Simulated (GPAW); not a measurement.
# MoS2 (P-3m1) in GPAW: further runs

The runs below take MoS2 through relaxation of cell and atoms, with PBEsol.

Everything below comes from runs of GPAW 26.7.0. Logs are shortened: lines on timing, memory, paths and dates and some standing lists are left out, and cuts for length are marked. The log counts tension as positive stress, the text compression.

### Step 1. The crystal as given

It takes space group P-3m1 (No. 164, trigonal). Conventional cell: a = 3.227 Å, b = 3.227 Å, c = 6.312 Å, α = 90.00°, β = 90.00°, γ = 120.00°. Mo (site symmetry -3m) has 6 S at 2.42 Å as nearest neighbours. S (site symmetry 3m) has 3 Mo at 2.42 Å as nearest neighbours.

Measurements of this composition are mostly on another form, of space group No. 194.

### Step 2. Relaxation of cell and atoms, PBEsol, target pressure 10 GPa, at which the enthalpy is minimised

The input, run.py:

```python
from ase import Atoms
from ase.filters import FrechetCellFilter
from ase.io import write
from ase.optimize import BFGS
from ase.units import GPa
from gpaw import GPAW, PW, setup_paths

setup_paths.insert(0, '.')

atoms = Atoms(['Mo', 'S', 'S'],
              cell=[[3.2274645616, 0.0, 0.0],
                    [-1.6137322808, 2.7950663001, 0.0],
                    [0.0, 0.0, 6.31247342]],
              scaled_positions=[[0.0, 0.0, 0.5],
                                [0.6666666667, 0.3333333333, 0.74468068],
                                [0.3333333333, 0.6666666667, 0.25531932]],
              pbc=True)

calc = GPAW(mode=PW(600),
            xc='PBEsol',
            kpts={'size': (7, 7, 3), 'gamma': True},
            occupations={'name': 'fermi-dirac', 'width': 0.05},
            nbands=25,
            convergence={'density': 1e-05, 'forces': 0.0001},
            maxiter=150,
            txt='gpaw.txt')
atoms.calc = calc
opt = BFGS(FrechetCellFilter(atoms, scalar_pressure=10 * GPa), trajectory='relax.traj', logfile='-')
done = opt.run(fmax=0.02, steps=60)
calc.write('gs.gpw')
write('result.traj', atoms)
print('Converged:', done)
print('Cell:', atoms.cell.cellpar().round(4))
print('Volume:', round(atoms.get_volume(), 4))
print(atoms.get_scaled_positions().round(5))
```

Potentials or basis: PAW data sets generated in the run's folder for this functional, pw.

Launch:

```sh
gpaw-setup -f PBEsol Mo S
OMP_NUM_THREADS=1 python run.py
```

gpaw.txt:

```text
__  _  _
 | _ |_)|_||  |
 |__||  | ||/\| - 26.7.0

Input parameters:
  mode=PW(ecut=600.0),
  convergence={'density': 1e-05, 'forces': 0.0001},
  kpts=MonkhorstPack(size=(7, 7, 3), gamma=True),
  maxiter=150,
  nbands=25,
  occupations=Occupations(name='fermi-dirac', width=0.05),
  xc=XC(name='PBEsol')

Diagonalizing LCAO Hamiltonian
Converting LCAO to pw mode

            S

       Mo
         S
[... 244 lines left out ...]
       Mo
         S

Atoms  # Å, Bohr magnetons
|   | symbol |         x |         y |        z |    initial magnetic moments |
|---|--------|-----------|-----------|----------|-----------------------------|
| 0 |     Mo |  0.000000 | -0.000000 | 3.136590 | ( 0.0000,  0.0000,  0.0000) |
| 1 |      S |  1.600650 |  0.924135 | 4.671495 | ( 0.0000,  0.0000,  0.0000) |
| 2 |      S | -0.000000 |  1.848271 | 1.601685 | ( 0.0000,  0.0000,  0.0000) |

Unit cell  # Å
| periodic |         x |         y |         z |  lengths |     angles |
|----------|-----------|-----------|-----------|----------|------------|
|      yes |  3.201299 | -0.000000 |  0.000000 | 3.201299 |  90.000000 |
|      yes | -1.600650 |  2.772406 | -0.000000 | 3.201299 |  90.000000 |
|      yes |  0.000000 | -0.000000 |  6.273181 | 6.273181 | 120.000000 |
[... 151 lines left out ...]
SCF iterations
|iter     | |      energy | eigst |  dens |force |
|---------|-|-------------|-------|-------|------|
|iter:   1| |  -22.893054 | -1.24 |       |      |
|iter:   2| |  -22.884073 | -3.27 | -1.80 |      |
|iter:   3| |  -22.859522 | -3.36 | -1.85 |      |
|iter:   4| |  -22.854582 | -3.57 | -2.22 |      |
|iter:   5| |  -22.854638c| -5.00 | -2.96 |      |
|iter:   6| |  -22.854742c| -5.41 | -3.25 |      |
|iter:   7| |  -22.854749c| -6.34 | -3.73 |      |
|iter:   8| |  -22.854749c| -7.98c| -4.47 |      |
|iter:   9| |  -22.854749c| -8.16c| -5.02c|      |
|iter:  10| |  -22.854749c| -8.91c| -6.06c|-3.99 |
|iter:  11| |  -22.854749c| -9.58c| -6.49c|-4.40c|

Converged in 11 steps
Energy contributions relative to reference atoms: (reference = -131755.109894)

Energy contributions:
  Kinetic:          -1.690173
  Coulomb:          -4.167712
  Zero:             -0.122870
  External:          0.000000
  Xc:              -16.866149
  Entropy:          -0.015689
  Spinorbit:         0.000000
  ----------------------------
  Free energy:     -22.862593
  Extrapolated:    -22.854749
[... 52 lines left out ...]
Atoms  # Å, Bohr magnetons
|   | symbol |         x |        y |        z |    initial magnetic moments |
|---|--------|-----------|----------|----------|-----------------------------|
| 0 |     Mo |  0.000000 | 0.000000 | 3.067958 | ( 0.0000,  0.0000,  0.0000) |
| 1 |      S |  1.550871 | 0.895396 | 4.589484 | ( 0.0000,  0.0000,  0.0000) |
| 2 |      S | -0.000000 | 1.790791 | 1.546433 | ( 0.0000,  0.0000,  0.0000) |

Unit cell  # Å
| periodic |         x |         y |        z |  lengths |     angles |
|----------|-----------|-----------|----------|----------|------------|
|      yes |  3.101741 |  0.000000 | 0.000000 | 3.101741 |  90.000000 |
|      yes | -1.550871 |  2.686187 | 0.000000 | 3.101741 |  90.000000 |
|      yes |  0.000000 | -0.000000 | 6.135917 | 6.135917 | 120.000000 |

Number of symmetries: 12
Symmetry operations  # r_c * U_cc + t_c -> r_c
|    | kind |            matrix            |
|----|------|------------------------------|
|  0 |  σ   |  1, 1, 0,  0,-1, 0,  0, 0, 1 |
|  1 |  S6  |  1, 1, 0, -1, 0, 0,  0, 0,-1 |
|  2 |  E   |  1, 0, 0,  0, 1, 0,  0, 0, 1 |
|  3 |  C2  |  1, 0, 0, -1,-1, 0,  0, 0,-1 |
|  4 |  C2  |  0, 1, 0,  1, 0, 0,  0, 0,-1 |
|  5 |  C3  |  0, 1, 0, -1,-1, 0,  0, 0, 1 |
|  6 |  S6  |  0,-1, 0,  1, 1, 0,  0, 0,-1 |
|  7 |  σ   |  0,-1, 0, -1, 0, 0,  0, 0, 1 |
|  8 |  σ   | -1, 0, 0,  1, 1, 0,  0, 0, 1 |
[... 1182 lines left out ...]
Stress tensor  # eV/Ang^3
|         x |         y |         z |
|-----------|-----------|-----------|
| -0.073654 | -0.000000 |  0.000000 |
|  0.000000 | -0.073654 |  0.000000 |
|  0.000000 |  0.000000 | -0.030145 |

Forces  # eV/Ang
|        x |       y |        z |
|----------|---------|----------|
|  0.00000 | 0.00000 |  0.00000 |  # Mo   0
|  0.00000 | 0.00000 |  0.10103 |  # S    1
| -0.00000 | 0.00000 | -0.10103 |  # S    2

Interpolating wave functions to new cell
[... 744 lines left out ...]
Atoms  # Å, Bohr magnetons
|   | symbol |         x |        y |        z |    initial magnetic moments |
|---|--------|-----------|----------|----------|-----------------------------|
| 0 |     Mo | -0.000000 | 0.000000 | 2.677474 | ( 0.0000,  0.0000,  0.0000) |
| 1 |      S |  1.548911 | 0.894264 | 4.260253 | ( 0.0000,  0.0000,  0.0000) |
| 2 |      S | -0.000000 | 1.788528 | 1.094695 | ( 0.0000,  0.0000,  0.0000) |

Unit cell  # Å
| periodic |         x |         y |        z |  lengths |     angles |
|----------|-----------|-----------|----------|----------|------------|
|      yes |  3.097821 | -0.000000 | 0.000000 | 3.097821 |  90.000000 |
|      yes | -1.548911 |  2.682792 | 0.000000 | 3.097821 |  90.000000 |
|      yes | -0.000000 |  0.000000 | 5.354949 | 5.354949 | 120.000000 |

Number of symmetries: 12
Symmetry operations  # r_c * U_cc + t_c -> r_c
|    | kind |            matrix            |
|----|------|------------------------------|
|  0 |  σ   |  1, 1, 0,  0,-1, 0,  0, 0, 1 |
|  1 |  S6  |  1, 1, 0, -1, 0, 0,  0, 0,-1 |
|  2 |  E   |  1, 0, 0,  0, 1, 0,  0, 0, 1 |
|  3 |  C2  |  1, 0, 0, -1,-1, 0,  0, 0,-1 |
|  4 |  C2  |  0, 1, 0,  1, 0, 0,  0, 0,-1 |
|  5 |  C3  |  0, 1, 0, -1,-1, 0,  0, 0, 1 |
|  6 |  S6  |  0,-1, 0,  1, 1, 0,  0, 0,-1 |
|  7 |  σ   |  0,-1, 0, -1, 0, 0,  0, 0, 1 |
|  8 |  σ   | -1, 0, 0,  1, 1, 0,  0, 0, 1 |
[... 219 lines left out ...]
Atoms  # Å, Bohr magnetons
|   | symbol |         x |        y |        z |    initial magnetic moments |
|---|--------|-----------|----------|----------|-----------------------------|
| 0 |     Mo | -0.000000 | 0.000000 | 2.670803 | ( 0.0000,  0.0000,  0.0000) |
| 1 |      S |  1.553973 | 0.897187 | 4.235581 | ( 0.0000,  0.0000,  0.0000) |
| 2 |      S | -0.000000 | 1.794374 | 1.106026 | ( 0.0000,  0.0000,  0.0000) |

Unit cell  # Å
| periodic |         x |        y |         z |  lengths |     angles |
|----------|-----------|----------|-----------|----------|------------|
|      yes |  3.107947 | 0.000000 | -0.000000 | 3.107947 |  90.000000 |
|      yes | -1.553973 | 2.691561 |  0.000000 | 3.107947 |  90.000000 |
|      yes | -0.000000 | 0.000000 |  5.341606 | 5.341606 | 120.000000 |

Number of symmetries: 12
Symmetry operations  # r_c * U_cc + t_c -> r_c
|    | kind |            matrix            |
|----|------|------------------------------|
|  0 |  σ   |  1, 1, 0,  0,-1, 0,  0, 0, 1 |
|  1 |  S6  |  1, 1, 0, -1, 0, 0,  0, 0,-1 |
|  2 |  E   |  1, 0, 0,  0, 1, 0,  0, 0, 1 |
|  3 |  C2  |  1, 0, 0, -1,-1, 0,  0, 0,-1 |
|  4 |  C2  |  0, 1, 0,  1, 0, 0,  0, 0,-1 |
|  5 |  C3  |  0, 1, 0, -1,-1, 0,  0, 0, 1 |
|  6 |  S6  |  0,-1, 0,  1, 1, 0,  0, 0,-1 |
|  7 |  σ   |  0,-1, 0, -1, 0, 0,  0, 0, 1 |
|  8 |  σ   | -1, 0, 0,  1, 1, 0,  0, 0, 1 |
[... 204 lines left out ...]
Forces  # eV/Ang
|        x |        y |        z |
|----------|----------|----------|
|  0.00000 |  0.00000 |  0.00000 |  # Mo   0
| -0.00000 |  0.00000 |  0.01410 |  # S    1
|  0.00000 | -0.00000 | -0.01410 |  # S    2

# Writing to gs.gpw (mode='')
```

Run time: 3.6 min. Hardware: 1 thread of Arm Neoverse V1, shared host; peak memory 0.27 GiB.

What came out:

```yaml
Free_energy: -22.7152 eV
Relaxed_volume: 14.89 Å³/atom
Relaxed_cell: a = 3.108 Å, b = 3.108 Å, c = 5.342 Å, α = 90.00°, β = 90.00°, γ = 120.00°
Space_group_after_relaxing_to_0.05_Å: P-3m1 (No. 164)
Energy_change_on_relaxing_the_enthalpy_is_what_falls: +42.9 meV/atom
Ionic_steps: 12
Pressure_after_relaxing: 10.0 GPa
Largest_force_after_relaxing: 0.014 eV/Å
Band_gap_on_the_k_mesh: none (metal or under the smearing width)
```

Forces on the atoms (eV/Å):
```
Mo   0.000  0.000  0.000
S    0.000  0.000  0.014
S    0.000  0.000 -0.014
```

Stress tensor (GPa, compression positive):
```
 9.86  0.00  0.00
 0.00  9.86  0.00
 0.00  0.00 10.17
```

Step by step:
```csv
step,energy change (eV),largest force (eV/Å),pressure (GPa),volume (Å³)
1,0.0000,0.0015,-3.31,56.94
2,-0.0156,0.3472,-0.33,55.68
3,0.0879,1.4714,11.33,51.12
4,0.0944,1.3994,12.25,50.08
5,0.2348,0.0751,13.18,45.64
6,0.0949,0.1877,9.66,47.42
7,0.1000,0.1010,9.48,47.24
8,0.1356,0.3193,8.85,46.01
9,0.1548,0.4533,8.69,45.20
10,0.1779,0.4356,8.97,44.11
11,0.1435,0.2442,9.18,44.50
12,0.1287,0.0141,9.97,44.68
```

Final structure:
```
Mo S
1.0
     3.10795    0.00000    0.00000
    -1.55397    2.69156    0.00000
     0.00000    0.00000    5.34161
Mo S
1 2
Direct
  0.00000 0.00000 0.50000
  0.66667 0.33333 0.79294
  0.33333 0.66667 0.20706
```

Levels at points of the mesh, in eV from the Fermi level:
```tsv
k point	band 11	band 12	band 13	band 14	band 15	band 16
(0.00, 0.00, 0.00)	-0.88	-0.88	-0.18	0.07	0.07	2.66
```

Caveat: the real-space grid changes only in steps as the cell moves; the volume moved by over 15 % at a fixed basis, so the end points are rough; this functional lacks dispersion, which binds the layers, so the pressure and a relaxed spacing across them are unreliable.

### Step 3. Relaxation of cell and atoms, PBEsol, target pressure 20 GPa, at which the enthalpy is minimised

run.py, as its differences from that of step 2:

```diff
@@ -27,3 +27,3 @@
 atoms.calc = calc
-opt = BFGS(FrechetCellFilter(atoms, scalar_pressure=10 * GPa), trajectory='relax.traj', logfile='-')
+opt = BFGS(FrechetCellFilter(atoms, scalar_pressure=20 * GPa), trajectory='relax.traj', logfile='-')
 done = opt.run(fmax=0.02, steps=60)
```

Potentials or basis: PAW data sets generated in the run's folder for this functional, pw.

Launch:

```sh
gpaw-setup -f PBEsol Mo S
OMP_NUM_THREADS=1 python run.py
```

Run time: 3.4 min. Hardware: 1 thread of Arm Neoverse V1, shared host; peak memory 0.25 GiB.

It converged, with:

| Item | Value |
| --- | --- |
| Free energy | -22.4239 eV |
| Relaxed volume | 13.83 Å³/atom |
| Relaxed cell | a = 3.051 Å, b = 3.051 Å, c = 5.146 Å, α = 90.00°, β = 90.00°, γ = 120.00° |
| Space group after relaxing (to 0.05 Å) | P-3m1 (No. 164) |
| Energy change on relaxing (the enthalpy is what falls) | +139.9 meV/atom |
| Ionic steps | 11 |
| Pressure after relaxing | 19.9 GPa |
| Largest force after relaxing | 0.014 eV/Å |
| Band gap on the k mesh | none (metal or under the smearing width) |

Forces on the atoms (eV/Å):
```
Mo   0.000  0.000  0.000
S    0.000  0.000 -0.014
S    0.000  0.000  0.014
```

Stress tensor (GPa, compression positive):
```
19.97  0.00  0.00
 0.00 19.97  0.00
 0.00  0.00 19.83
```

The path:
```
step  energy change (eV)  largest force (eV/Å)  pressure (GPa)  volume (Å³)
   1              0.0000                0.0015           -3.31        56.94
   2             -0.0101                0.6355            2.12        54.74
   3              0.3697                2.5859           23.10        47.98
   4              0.3777                2.3655           24.17        46.61
   5              0.7050                0.1499           26.43        41.83
   6              0.3715                0.1523           19.10        43.97
   7              0.3704                0.1236           19.05        43.85
   8              0.3787                0.0234           19.44        42.47
   9              0.4522                0.0969           20.45        41.24
  10              0.4103                0.0005           19.78        41.57
  11              0.4196                0.0136           19.93        41.49
```

Final structure:
```xyz
3
Lattice="3.0512 0.0000 0.0000 -1.5256 2.6425 0.0000 0.0000 0.0000 5.1460" Properties=species:S:1:pos:R:3 pbc="T T T"
Mo    0.0000    0.0000    2.5730
S     1.5256    0.8808    4.1443
S     0.0000    1.7616    1.0017
```

Levels at points of the mesh, in eV from the Fermi level:
```tsv
k point	band 9	band 10	band 11	band 12	band 13	band 14	band 15	band 16	band 17	band 18
(0.00, 0.00, 0.00)	-4.16	-1.92	-0.91	-0.91	0.13	0.13	0.33	2.24	2.24	5.06
```

Caveat: the real-space grid changes only in steps as the cell moves; the volume moved by over 15 % at a fixed basis, so the end points are rough; this functional lacks dispersion, which binds the layers, so the pressure and a relaxed spacing across them are unreliable.

### Step 4. Relaxation of cell and atoms, PBEsol, target pressure 30 GPa, at which the enthalpy is minimised

run.py, as its differences from that of step 3:

```diff
@@ -27,3 +27,3 @@
 atoms.calc = calc
-opt = BFGS(FrechetCellFilter(atoms, scalar_pressure=20 * GPa), trajectory='relax.traj', logfile='-')
+opt = BFGS(FrechetCellFilter(atoms, scalar_pressure=30 * GPa), trajectory='relax.traj', logfile='-')
 done = opt.run(fmax=0.02, steps=60)
```

Launch:

```sh
gpaw-setup -f PBEsol Mo S
OMP_NUM_THREADS=1 python run.py
```

Wall time 3.6 min (1 thread of Arm Neoverse V1, shared host); peak memory 0.26 GiB.

The run converged. Its results:

| Property | Result |
| --- | --- |
| Free energy | -22.0968 eV |
| Relaxed volume | 13.13 Å³/atom |
| Relaxed cell | a = 3.004 Å, b = 3.004 Å, c = 5.040 Å, α = 90.00°, β = 90.00°, γ = 120.00° |
| Space group after relaxing (to 0.05 Å) | P-3m1 (No. 164) |
| Energy change on relaxing (the enthalpy is what falls) | +249.0 meV/atom |
| Ionic steps | 12 |
| Pressure after relaxing | 30.1 GPa |
| Largest force after relaxing | 0.017 eV/Å |
| Band gap on the k mesh | none (metal or under the smearing width) |

Forces on the atoms (eV/Å):
```
Mo   0.000  0.000  0.000
S    0.000  0.000  0.017
S    0.000  0.000 -0.017
```

Stress tensor (GPa, compression positive):
```
30.07  0.00  0.00
 0.00 30.07  0.00
 0.00  0.00 30.18
```

Step by step:
| step | energy change (eV) | largest force (eV/Å) | pressure (GPa) | volume (Å³) |
| --- | --- | --- | --- | --- |
| 1 | 0.0000 | 0.0015 | -3.31 | 56.94 |
| 2 | 0.0099 | 0.9377 | 4.75 | 53.82 |
| 3 | 0.7553 | 3.6529 | 35.26 | 45.45 |
| 4 | 0.7534 | 3.1385 | 36.63 | 43.87 |
| 5 | 1.0276 | 0.0417 | 35.86 | 40.10 |
| 6 | 0.7292 | 0.1121 | 29.00 | 41.43 |
| 7 | 0.6620 | 0.1157 | 27.56 | 41.61 |
| 8 | 0.4782 | 0.1122 | 22.95 | 41.44 |
| 9 | 0.5736 | 0.1552 | 23.38 | 40.49 |
| 10 | 0.6307 | 0.0542 | 26.77 | 40.05 |
| 11 | 0.7408 | 0.0619 | 30.16 | 39.42 |
| 12 | 0.7471 | 0.0174 | 30.11 | 39.39 |

Final structure:
```cif
data_structure
_symmetry_space_group_name_H-M 'P 1'
_symmetry_Int_Tables_number 1
_cell_length_a 3.0040
_cell_length_b 3.0040
_cell_length_c 5.0397
_cell_angle_alpha 90.000
_cell_angle_beta 90.000
_cell_angle_gamma 120.000
_cell_volume 39.39
loop_
_atom_site_label
_atom_site_type_symbol
_atom_site_fract_x
_atom_site_fract_y
_atom_site_fract_z
_atom_site_occupancy
Mo1 Mo 0.00000 0.00000 0.50000 1
S1 S 0.66667 0.33333 0.81217 1
S2 S 0.33333 0.66667 0.18783 1
```

Levels at points of the mesh, in eV from the Fermi level:
```csv
k point,band 11,band 12,band 13,band 14,band 15,band 16
"(0.00, 0.00, 0.00)",-0.94,-0.94,0.18,0.18,0.65,1.96
```

Caveat: the real-space grid changes only in steps as the cell moves; the volume moved by over 15 % at a fixed basis, so the end points are rough; this functional lacks dispersion, which binds the layers, so the pressure and a relaxed spacing across them are unreliable.

### Step 5. The runs side by side

```tsv
cell	target pressure	gap on the mesh (eV)	pressure (GPa)	largest force (eV/Å)
relaxed to 10 GPa	10 GPa	none	10.0	0.01
relaxed to 20 GPa	20 GPa	none	19.9	0.01
relaxed to 30 GPa	30 GPa	none	30.1	0.02
```

Alike in all rows: task relaxation of cell and atoms; level PBEsol; potentials or basis PAW data sets generated in the run's folder for this functional, pw; no spin polarisation; k mesh 7 × 7 × 3; cutoff (eV) 600; smearing fermi-dirac 0.05 eV.

Caveats: the real-space grid changes only in steps as the cell moves; the volume moved by over 15 % at a fixed basis, so the end points are rough; this functional lacks dispersion, which binds the layers, so the pressure and a relaxed spacing across them are unreliable.

Total energies depend on the potentials used, so only differences within one code and one set of settings carry meaning.
